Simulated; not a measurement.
GaP, 4 atoms in the cell. The structure is hexagonal, space group P6_3mc (No. 186). The conventional cell has a = 3.842 Å, b = 3.842 Å, c = 6.333 Å, α = 90.00°, β = 90.00°, γ = 120.00°. Around Ga (site symmetry 3m) lie 4 P at 2.36 to 2.37 Å. P (site symmetry 3m) has 4 Ga at 2.36 to 2.37 Å as nearest neighbours. Measurements of this composition are mostly on another form, of space group No. 216.

| Property | Result |
| --- | --- |
| Program | unnamed code |
| Task | single point |
| Functional | PBE |
| Potentials or basis | built-in PAW |
| Cutoff | 420 eV (not typed: the program's choice for these potentials) |
| k mesh | 8 × 8 × 4 |
| Occupations | gaussian, width 0.021 eV |
| Spin | no spin polarisation |

Potentials or basis: built-in PAW.

Launch:

```sh
$ dft run input.yaml --threads 2 --pin off --max-ram 5632MiB --backend cpu --events-out ev --progress --plain --runs-dir out
```

Hardware: 2 threads of Intel(R) Xeon(R) Processor @ 2.70GHz, on a shared host.

Estimate the wall time of this run.

Wall time 2.4 s on 2 threads of Intel(R) Xeon(R) Processor @ 2.70GHz, with other jobs on the host, peak memory 0.35 GiB. Counts: scf iterations 6, plane waves 1581, k points 30, bands 22.
